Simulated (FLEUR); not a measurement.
# CuAu: equation of state with BLYP

CuAu:

```
Au Cu
1.0
     2.81075    0.00000    0.00000
     0.00000    2.81075    0.00000
     0.00000    0.00000    3.68500
Au Cu
1 1
Cartesian
  0.0000 0.0000 0.0000
  1.4054 1.4054 1.8425
```

| Item | Value |
| --- | --- |
| Program | FLEUR MaX-R8.1 (later development tree) |
| Task | equation of state |
| Functional | BLYP |
| Potentials or basis | all-electron |
| Basis | FLAPW |
| Kmax | 4.26 1/bohr |
| k mesh | 9 × 9 × 7 |
| Occupations | fermi-dirac, width 0.05 eV |
| Spin | no spin polarisation |

```
Equilibrium volume                        : 16.07 Å³/atom (rough: see the caveat)
Bulk modulus at fixed shape and positions : 111 GPa (rough)
```

Energy against volume, from the lowest point:
```tsv
volume (Å³/atom)	energy (meV/atom)
13.683	165.38
13.974	119.22
14.556	51.84
15.139	11.68
15.430	0.00
```

Caveat: the minimum lies near or beyond the end of the volumes run; the cell was scaled at fixed shape and fractional positions, which overstates the stiffness of a crystal with free parameters, most of all of layers and chains. Spin-orbit coupling is left out, which matters for the levels of Au.
